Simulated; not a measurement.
Input of a run:

File input.yaml:

```yaml
crystal:
  lattice:
    - [1.3459330638, 0.7770748167, 4.2939193827]
    - [-1.3459330638, 0.7770748167, 4.2939193827]
    - [0.0, -1.5541496334, 4.2939193827]
  atoms:
    - { symbol: Pd, position: [0.5, 0.5, 0.5] }
    - { symbol: Co, position: [0.0, 0.0, 0.0], spin: 0.5 }
hamiltonian:
  xc: pbe
  pseudopotentials: { kind: paw }
magnetization:
  spin_polarized: true
  initial_magnetization: 0.5
  spin_locking: { lock_magnetization: hard }
kpoints:
  mp_grid: { grid: [10, 10, 10] }
scf:
  occupations: { method: fermi_dirac, width: 0.05 }
  lower_state_search: "off"
output:
  forces: true
  stress: true
  eigenvalues: true
  write_density: true
  write_potential: true
  elf: true
  volumetric_format: npy
```

Potentials or basis: built-in PAW.

Command:

```console
$ dft run input.yaml --threads 2 --pin off --max-ram 5632MiB --backend cpu --events-out ev --progress --plain --runs-dir out
```

Estimate the pressure.

-5.6 GPa.

Caveat: the total moment is fixed, so each spin has its own Fermi level; the thresholds are loose for stress.

Run time: the PBE single point behind this (2 atoms in its input) took 15 s (wall time) on 2 threads of Intel Xeon Platinum 8259CL (Skylake/Cascade Lake), with a peak memory of 0.45 GiB. The host was shared with other jobs. The program was a development build.
